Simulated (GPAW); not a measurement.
Runs of GPAW 26.7.0 on Pt. Symmetry: Fm-3m, No. 225, cubic system. The conventional cell has a = 3.922 Å, b = 3.922 Å, c = 3.922 Å, α = 90.00°, β = 90.00°, γ = 90.00°. Pt (site symmetry m-3m) has 12 Pt at 2.77 Å as nearest neighbours. 

| task | level | potentials or basis | U | cell | k mesh | optimizer | fmax | max steps | convergence | gap on the mesh (eV) | pressure (GPa) | relaxed volume (Å³/atom) |
| --- | --- | --- | --- | --- | --- | --- | --- | --- | --- | --- | --- | --- |
| single point | PBEsol+U | PAW data sets generated in the run's folder for this functional, pw | Pt d U = 5 eV | as given | 12 × 12 × 12 | - | - | - | - | none | (a) | - |
| relaxation of cell and atoms | PBEsol | PAW data sets generated in the run's folder for this functional, pw | - | relaxed | 12 × 12 × 12 | BFGS | 0.02 eV/Å | 60 | density=1e-05 forces=0.0001 | none | 0.1 | 15.02 |
| single point | PBEsol+U | PAW data sets generated in the run's folder for this functional, pw | Pt d U = 6 eV | as given | 12 × 12 × 12 | - | - | - | - | none | -10.7 | - |
| relaxation of cell and atoms | PBEsol+D3(BJ) | PAW data sets generated in the run's folder for this functional, pw | - | relaxed | 12 × 12 × 12 | BFGS | 0.02 eV/Å | 60 | density=1e-05 forces=0.0001 | none | -0.1 | 14.62 |
| relaxation of cell and atoms | PBEsol+D4 | PAW data sets generated in the run's folder for this functional, pw | - | relaxed | 12 × 12 × 12 | BFGS | 0.02 eV/Å | 60 | density=1e-05 forces=0.0001 | none | 0.0 | 14.81 |
| single point | PBEsol+U | PAW data sets generated in the run's folder for this functional, pw | Pt d U = 8 eV | as given | 12 × 12 × 12 | - | - | - | - | none | -13.3 | - |
| single point | PBEsol | PAW data sets generated in the run's folder for this functional, pw | - | as given | 12 × 12 × 12 | - | - | - | - | none | (b) | - |
| single point | PBEsol+U | PAW data sets generated in the run's folder for this functional, pw | Pt d U = 3 eV | as given | 12 × 12 × 12 | - | - | - | - | none | -6.3 | - |
| single point | PBEsol+U | PAW data sets generated in the run's folder for this functional, pw | Pt d U = 4 eV | as given | 12 × 12 × 12 | - | - | - | - | none | -8.0 | - |
| relaxation of cell and atoms | PBEsol+D3(BJ)+ATM | PAW data sets generated in the run's folder for this functional, pw | - | relaxed | 12 × 12 × 12 | BFGS | 0.02 eV/Å | 60 | density=1e-05 forces=0.0001 | none | 0.0 | 14.74 |
| relaxation of cell and atoms | PBEsol+D3 | PAW data sets generated in the run's folder for this functional, pw | - | relaxed | 12 × 12 × 12 | BFGS | 0.02 eV/Å | 60 | density=1e-05 forces=0.0001 | none | -0.1 | 14.62 |

Alike in all rows: no spin polarisation; cutoff (eV) 600; smearing fermi-dirac 0.05 eV.

Problem. Estimate the missing entries.

Solution. (a) -9.6; (b) -0.9.

Caveats: U without spin polarisation on a metal has little footing (some runs); the U is typed as a test and isn't derived for this compound (some runs); the real-space grid changes only in steps as the cell moves (some runs); pairwise dispersion overbinds metals, which lowers pressure and volume (some runs).

A k mesh can miss the band edges, and the runs leave out spin-orbit coupling on Pt.

A gap of «none» marks a metal or a gap under the smearing width.

Runs at the PBE level aren't shown here.

Cost: 11 timed runs behind this needed 16 to 29 s of wall time each (median 18 s), on one thread of Arm Neoverse V1 or Arm Neoverse V2. For example: PBEsol single point, 16 s; PBEsol+U single point (5 runs), 17 to 18 s each; PBEsol cell relaxation, 19 s; PBEsol+D3 cell relaxation, 27 s; PBEsol+D3(BJ) cell relaxation, 27 s; PBEsol+D4 cell relaxation, 29 s. This isn't a like-for-like benchmark. The hosts were shared, so the times are rough.
